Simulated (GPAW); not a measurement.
# TiRh (P4/mmm) in GPAW: electron localisation function with PBE

Aim: the electron localisation function of TiRh with PBE.

All numbers are computed with GPAW 26.7.0; they aren't measurements. Logs are shortened: lines on timing, memory, paths and dates and some standing lists are left out, and cuts for length are marked. The log counts tension as positive stress, the text compression.

## 1. The cell of the first run

Symmetry: P4/mmm, No. 123, tetragonal system. The conventional cell has a = 2.906 Å, b = 2.906 Å, c = 3.258 Å, α = 90.00°, β = 90.00°, γ = 90.00°. Around Rh (site symmetry 4/mmm) lie 8 Ti at 2.62 Å and 4 Rh at 2.91 Å. Ti (site symmetry 4/mmm) is surrounded by 8 Rh at 2.62 Å and 4 Ti at 2.91 Å.

## 2. Electron localisation function, PBE (volume scaled by 0.92)

run.py

```python
from ase.dft.bandgap import bandgap
from ase.io import read, write
from ase.units import Bohr, GPa
from gpaw import GPAW, PW
from gpaw.elf import elf_from_dft_calculation

atoms = read('POSCAR')

calc = GPAW(mode=PW(600),
            xc='PBE',
            kpts={'size': (9, 9, 8), 'gamma': True},
            occupations={'name': 'methfessel-paxton', 'width': 0.2, 'order': 1},
            nbands=26,
            convergence={'density': 1e-05, 'energy': 1e-05},
            maxiter=150,
            txt='gpaw.txt')
atoms.calc = calc
energy = atoms.get_potential_energy()
forces = atoms.get_forces()
stress = atoms.get_stress()
calc.write('gs.gpw')
write('result.traj', atoms)
print(f'Energy: {energy:.6f} eV')
print('Forces (eV/A):')
print(forces.round(4))
print('Stress (GPa):', (stress / GPa).round(3))
print('Fermi level:', round(calc.get_fermi_level(), 4), 'eV')
print(f'Gap: {bandgap(calc)[0]:.4f} eV, direct: {bandgap(calc, direct=True)[0]:.4f} eV')

# fields on the real-space grid
write('density.cube', atoms, data=calc.get_pseudo_density() * Bohr**3)
write('potential.cube', atoms, data=calc.get_electrostatic_potential())
write('elf.cube', atoms, data=elf_from_dft_calculation(calc).data)
```

POSCAR

```
TiRh
1.0
    2.9060954100      0.0000000000      0.0000000000
    0.0000000000      2.9060954100      0.0000000000
    0.0000000000      0.0000000000      3.2581725700
Rh Ti
1 1
Direct
    0.0000000000      0.0000000000      0.0000000000
    0.5000000000      0.5000000000      0.5000000000
```

Potentials or basis: GPAW PAW data sets (gpaw-data 1.2.1), pw.

Started as:

```sh
OMP_NUM_THREADS=1 python run.py
```

gpaw.txt:

```text
__  _  _
 | _ |_)|_||  |
 |__||  | ||/\| - 26.7.0

Input parameters:
  mode=PW(ecut=600.0),
  convergence={'density': 1e-05, 'energy': 1e-05},
  kpts=MonkhorstPack(size=(9, 9, 8), gamma=True),
  maxiter=150,
  nbands=26,
  occupations=Occupations(name='methfessel-paxton', width=0.2, order=1),
  xc=XC(name='PBE')

Diagonalizing LCAO Hamiltonian
Converting LCAO to pw mode
   .------.
  /|      |
 * |      |
 | | Ti   |
 | .------.
 |/      /
 Rh-----*

Atoms  # Å, Bohr magnetons
|   | symbol |        x |        y |        z |    initial magnetic moments |
|---|--------|----------|----------|----------|-----------------------------|
| 0 |     Rh | 0.000000 | 0.000000 | 0.000000 | ( 0.0000,  0.0000,  0.0000) |
| 1 |     Ti | 1.453048 | 1.453048 | 1.629086 | ( 0.0000,  0.0000,  0.0000) |

Unit cell  # Å
| periodic |        x |        y |        z |  lengths |    angles |
|----------|----------|----------|----------|----------|-----------|
|      yes | 2.906095 | 0.000000 | 0.000000 | 2.906095 | 90.000000 |
|      yes | 0.000000 | 2.906095 | 0.000000 | 2.906095 | 90.000000 |
|      yes | 0.000000 | 0.000000 | 3.258173 | 3.258173 | 90.000000 |

Number of symmetries: 16
Symmetry operations  # r_c * U_cc + t_c -> r_c
|    | kind |            matrix            |
|----|------|------------------------------|
|  0 |  E   |  1, 0, 0,  0, 1, 0,  0, 0, 1 |
|  1 |  σ   |  1, 0, 0,  0, 1, 0,  0, 0,-1 |
|  2 |  σ   |  1, 0, 0,  0,-1, 0,  0, 0, 1 |
|  3 |  C2  |  1, 0, 0,  0,-1, 0,  0, 0,-1 |
|  4 |  σ   |  0, 1, 0,  1, 0, 0,  0, 0, 1 |
|  5 |  C2  |  0, 1, 0,  1, 0, 0,  0, 0,-1 |
|  6 |  C4  |  0, 1, 0, -1, 0, 0,  0, 0, 1 |
|  7 |  S4  |  0, 1, 0, -1, 0, 0,  0, 0,-1 |
|  8 |  C4  |  0,-1, 0,  1, 0, 0,  0, 0, 1 |
|  9 |  S4  |  0,-1, 0,  1, 0, 0,  0, 0,-1 |
| 10 |  σ   |  0,-1, 0, -1, 0, 0,  0, 0, 1 |
| 11 |  C2  |  0,-1, 0, -1, 0, 0,  0, 0,-1 |
| 12 |  σ   | -1, 0, 0,  0, 1, 0,  0, 0, 1 |
| 13 |  C2  | -1, 0, 0,  0, 1, 0,  0, 0,-1 |
| 14 |  C2  | -1, 0, 0,  0,-1, 0,  0, 0, 1 |
| 15 |  i   | -1, 0, 0,  0,-1, 0,  0, 0,-1 |

BZ-sampling:
  Number of BZ points: 648
  Number of IBZ points: 75

  Monkhorst-Pack size: [9, 9, 8]
  Monkhorst-Pack shift: [0.0, 0.0, 0.0625]

K-points  # in reciprocal-cell coordinates
|     |                                coordinates |     weight |
|-----|--------------------------------------------|------------|
|   0 | (  0.00000000,   0.00000000,   0.00000000) | 0.00154321 |
|   1 | (  0.00000000,   0.00000000,   0.12500000) | 0.00308642 |
|   2 | (  0.00000000,   0.00000000,   0.25000000) | 0.00308642 |
|   3 | (  0.00000000,   0.00000000,   0.37500000) | 0.00308642 |
|   4 | (  0.00000000,   0.00000000,   0.50000000) | 0.00154321 |
|   5 | (  0.11111111,   0.00000000,   0.00000000) | 0.00617284 |
|   6 | (  0.11111111,   0.00000000,   0.12500000) | 0.01234568 |
|   7 | (  0.11111111,   0.00000000,   0.25000000) | 0.01234568 |
|   8 | (  0.11111111,   0.00000000,   0.37500000) | 0.01234568 |
|   9 | (  0.11111111,   0.00000000,   0.50000000) | 0.00617284 |
| ... |                                            |            |
|  74 | (  0.44444444,   0.44444444,   0.50000000) | 0.00617284 |

Plane wave coefficients: 945
Cutoff: 600.0 eV

Spin-components: 1 (collinear spins)
Bands:           26
Projectors:      12
Spin-degeneracy: 2
Datatype:        complex128

Parallelization:
  kpt:    1
  domain: 1
  band:   1

Density:
  Valence electrons: 27.0
  Components: 1
  Grid points: [18 18 20]
  Charge: 0.0  # |e|

Potential:
  Grid points: [18 18 20]

species:
  Rh:
    name:    Rhodium
    Z:       45.0
    valence: 15
    core:    30
    charge:  0.0  # [|e|]
    compensation charges:
      type: gauss
      rc: 0.38  # [Å]
      lmax: 2
    cutoffs:
      filter: 2.48  # [Å]
      core: 2.35  # [Å]
    projectors
    | kind |    occ | energy [eV] | rcut [Å] |
    |------|--------|-------------|----------|
    |   5s |  1.000 |      -4.297 |    1.270 |
    |   4p |  6.000 |     -50.429 |    1.381 |
    |   5p |  0.000 |      -0.852 |    1.381 |
    |   4d |  8.000 |      -5.942 |    1.244 |
    |    s |        |      22.915 |    1.270 |
    |    d |        |      21.270 |    1.244 |

    Using partial waves for Rh as LCAO basis

  Ti:
    name:    Titanium
    Z:       22.0
    valence: 12
    core:    10
    charge:  0.0  # [|e|]
    compensation charges:
      type: gauss
      rc: 0.38  # [Å]
      lmax: 2
    cutoffs:
      filter: 2.23  # [Å]
      core: 1.02  # [Å]
    projectors
    | kind |    occ | energy [eV] | rcut [Å] |
    |------|--------|-------------|----------|
    |   3s |  2.000 |     -62.623 |    1.270 |
    |   4s |  2.000 |      -4.466 |    1.270 |
    |   3p |  6.000 |     -38.862 |    1.058 |
    |   4p |  0.000 |      -1.466 |    1.058 |
    |   3d |  2.000 |      -4.258 |    1.058 |
    |    d |        |      22.953 |    1.058 |

    Using partial waves for Ti as LCAO basis

Reference energy: -153358.661282  # eV

eigensolver:
  PPCG
  Converge bands: occupied
  niter=2

density mixing:
  MSR1-Mixer
  Pratt-step length: 0.05
  Maximum mixing coefficient: 0.75
  Old densities: 10
  SVD Regularization: 0.005
  Good broyden scale: 1.0
  Trust region scale: 1.0
  Backstep threshold: 4.0
  History deletion threshold: 6.0
  Fourier metric: weight=20.0, sigma=0.015

occupation numbers:
  Methfessel-Paxton:
    width: 0.2000  # eV
    order: 1

poisson solver:
  ecut: 4800.0  # eV

xc functional:
  name: PBE with 2 nearest neighbor stencil

convergence criteria:
- Maximum integral of absolute [dens]ity change: 1e-05 electrons / valence electron
- Maximum [total energy] change in last 3 cyles: 1e-05 eV / valence electron
- Maximum integral of absolute [eigenst]ate change: 4e-08 eV^2 / valence electron
maximum number of iterations: 150

SCF iterations
|iter     | |      energy | eigst |  dens |
|---------|-|-------------|-------|-------|
|iter:   1| |  -16.649661 | +0.18 |       |
|iter:   2| |  -16.133761 | -2.36 | -1.06 |
|iter:   3| |  -15.462216 | -2.06 | -1.16 |
|iter:   4| |  -15.291513 | -2.23 | -1.47 |
|iter:   5| |  -15.290297 | -3.53 | -2.13 |
|iter:   6| |  -15.291725 | -3.07 | -2.32 |
|iter:   7| |  -15.291819 | -5.38 | -3.30 |
|iter:   8| |  -15.291839c| -5.54 | -3.50 |
|iter:   9| |  -15.291838c| -7.27 | -4.19 |
|iter:  10| |  -15.291837c| -8.16c| -4.59 |
|iter:  11| |  -15.291837c| -8.58c| -5.74c|

Converged in 11 steps
Energy contributions relative to reference atoms: (reference = -153358.661282)

Energy contributions:
  Kinetic:          13.890200
  Coulomb:         -14.842409
  Zero:              0.029153
  External:          0.000000
  Xc:              -14.368396
  Entropy:          -0.000576
  Spinorbit:         0.000000
  ----------------------------
  Free energy:     -15.292029
  Extrapolated:    -15.291837

dipole moment: (-8.787464, -8.787464, -9.852076)  # |e|*Ang

Fermi level: 12.084
Eigenvalues  # (at kpt = [0.000, 0.000, 0.000])
| band index |      eig [eV] | occ [0-2] |
|------------|---------------|-----------|
|          0 |       -45.237 |     2.000 |
|        ... |               |           |
|          5 |       -21.320 |     2.000 |
|          6 |       -21.320 |     2.000 |
|          7 |         4.297 |     2.000 |
|          8 |         6.279 |     2.000 |
|          9 |         6.421 |     2.000 |
|         10 |         9.399 |     2.000 |
[... 8 lines left out ...]
|         19 |        22.688 |     0.000 |
|         20 |        22.688 |     0.000 |
|        ... |               |           |
|         25 |        31.296 |     0.000 |

No gap
No difference between direct/indirect transitions

Forces  # eV/Ang
|        x |       y |       z |
|----------|---------|---------|
|  0.00000 | 0.00000 | 0.00000 |  # Rh   0
| -0.00000 | 0.00000 | 0.00000 |  # Ti   1

Stress tensor  # eV/Ang^3
|         x |         y |         z |
|-----------|-----------|-----------|
| -0.121781 |  0.000000 |  0.000000 |
|  0.000000 | -0.121781 |  0.000000 |
|  0.000000 |  0.000000 | -0.143181 |

# Writing to gs.gpw (mode='')
```

Run time: 35 s. Hardware: 1 thread of Arm Neoverse V2, shared host; peak memory 0.17 GiB.

What came out:

| Item | Value |
| --- | --- |
| Free energy | -15.2920 eV |
| Pressure | 20.7 GPa |
| Band gap on the k mesh | none (metal or under the smearing width) |

Levels at points of the mesh, in eV from the Fermi level:
```csv
k point,band 10,band 11,band 12,band 13,band 14,band 15,band 16,band 17
"(0.00, 0.00, 0.00)",-5.66,-2.68,-2.68,-1.93,0.32,1.34,2.81,2.93
"(0.00, 0.00, 0.50)",-3.98,-2.46,-2.46,-1.49,-1.47,-0.39,0.81,0.81
```

Caveat: this smearing can pin the Fermi level at a band edge; so large a pressure means that the cell lies far from this level's equilibrium, or that cutoff or potentials fall short.
